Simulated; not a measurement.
A 3-atom cell of CdCl2 started from a crystallographic database, relaxed with r2SCAN+rVV10: 4 runs in a plane-wave code, each a calculation of independent-particle optics. Space group R-3m (No. 166), trigonal; a = 3.833 Å, c = 17.462 Å in the conventional setting, 24.68 Å³ an atom. Cd has 6 Cl at 2.64 Å; Cl has 3 Cd at 2.64 Å. No spin polarisation and no zero-point or thermal motion.

```yaml
crystal:
  lattice:
    - [1.91643, 1.10645, 5.82054]
    - [-1.91643, 1.10645, 5.82054]
    - [0.00000, -2.21291, 5.82054]
  atoms:
    - { symbol: Cd, position: [0.00000, 0.00000, 0.00000] }
    - { symbol: Cl, position: [0.25113, 0.25113, 0.25113] }
    - { symbol: Cl, position: [0.74887, 0.74887, 0.74887] }
```

On meshes this coarse, single peaks can be features of the mesh. No local fields, no excitons; the zone sum runs over the cells of the mesh, and ε∞ includes the bands left out of the spectrum. Up to four peaks are listed, those above 15 % of the tallest and inside the complete range; the four can differ from row to row.

```csv
functional,k mesh,broadening (eV),scissors (eV),range (eV),direct gap on the mesh before scissors (eV),ε∞ xx,ε∞ yy,ε∞ zz,complete up to (eV),tallest peaks of mean ε₂ (eV)
PBE,8×8×8,0.1,0.00,0–17,3.73,3.98,3.98,3.80,8.9,5.90 6.40 7.60 8.30
r2SCAN,8×8×8,0.1,0.00,0–17,4.38,3.64,3.64,3.48,9.7,6.55 7.00 8.30 8.95
LDA,8×8×8,0.1,0.00,0–17,3.39,4.22,4.22,4.01,8.7,5.65 6.10 6.80 7.45
PBE,8×8×8,0.1,1.40 (to HSE06),0–17,3.73,3.56,3.56,3.42,10.3,7.30 7.80 9.05 9.70
```

The fundamental gap is indirect (3.52 eV with PBE on 8×8×8); the table holds the direct one.

The runs are scalar-relativistic, without spin-orbit coupling.

Cost: 4 timed runs behind this (inputs of 3 atoms) needed 31 to 75 s of wall time each, on 4 threads of Arm Neoverse N1. Launch command: `dft run input.yaml --threads 4 --pin off --max-ram 3686MiB --backend cpu --events-out ev --progress --plain --runs-dir out`. The hosts were shared, and the program was a development build.
